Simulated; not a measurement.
# AgI: pressure against volume

One table from this session's results is given with a row withheld; the runs are named, their logs left out.

Method: DFT LDA, scalar-relativistic.

## The structure to begin with

The structure is cubic, space group Fm-3m (No. 225). Conventional cell: a = 6.169 Å, b = 6.169 Å, c = 6.169 Å, α = 90.00°, β = 90.00°, γ = 90.00°. Ag (site symmetry m-3m) has 6 I at 3.08 Å as nearest neighbours. Around I (site symmetry m-3m) lie 6 Ag at 3.08 Å.

As a file:

```xyz
2
Lattice="0.0000 3.0845 3.0845 3.0845 0.0000 3.0845 3.0845 3.0845 0.0000" Properties=species:S:1:pos:R:3 pbc="T T T"
Ag    0.0000    0.0000    0.0000
I     3.0845    3.0845    3.0845
```

The cell is one relaxed in the Materials Project, used as it stands.

Atoms are numbered in the order of the input: Ag1, I2.

The first run:

input.yaml

```yaml
crystal:
  lattice:
    - [0.0, 3.0220689902, 3.0220689902]
    - [3.0220689902, 0.0, 3.0220689902]
    - [3.0220689902, 3.0220689902, 0.0]
  atoms:
    - { symbol: Ag, position: [0.0, 0.0, 0.0] }
    - { symbol: I, position: [0.5, 0.5, 0.5] }
kpoints:
  mp_grid: { grid: [9, 9, 9] }
scf:
  occupations: { method: fermi_dirac, width: 0.03 }
hamiltonian:
  xc: lda
  pseudopotentials: { kind: all_electron, lapw: { basis_error: 0.00025 } }
output:
  forces: true
  stress: true
  eigenvalues: true
```

Steps of the session up to this table: Volume × 0.9405, LAPW; Volume × 0.9405, PAW; Volume × 0.9405, crystal datasets; Volume × 0.98, LAPW; Volume × 0.98, PAW; Volume × 1.02, LAPW; Volume × 1.02, PAW; Volume × 1.06, LAPW; Volume × 1.06, PAW; Volume × 1.06, crystal datasets.

One table of the session follows, with a row left open; its other results are not shown here.

It belongs to the step «The equation of state». 

```
          method  volume (Å³/atom)  pressure (GPa)  gap on the k mesh (eV)
            LAPW            27.600           -3.33                    0.52
            LAPW            28.759           -4.68                    0.62
            LAPW            29.346           -5.22                    0.67
            LAPW            29.933           -5.68                    0.71
            LAPW            31.107           -6.40                    0.70
             PAW            27.600               ?                       ?
             PAW            28.759           -4.68                    0.62
             PAW            29.346           -5.22                    0.67
             PAW            29.933           -5.68                    0.72
             PAW            31.107           -6.41                    0.70
crystal datasets            27.600           -3.33                    0.52
crystal datasets            29.346           -5.22                    0.67
crystal datasets            31.107           -6.40                    0.70
```

**Question.** Estimate the row for PAW, 27.600.

**Answer.** pressure (GPa): -3.34; gap on the k mesh (eV): 0.52. In the column «pressure (GPa)» it lies between PAW, 28.759 (-4.68) and LAPW, 27.600 (-3.33).

To keep in mind: Warnings in the runs' records: gradients without spin orbit, crystal datasets made.

Time and hardware: 13 timed runs behind this (inputs of 2 atoms) took 3.3 to 17 s of wall time each (median 8.9 s), on one thread (processor not recorded). The program was a development build.
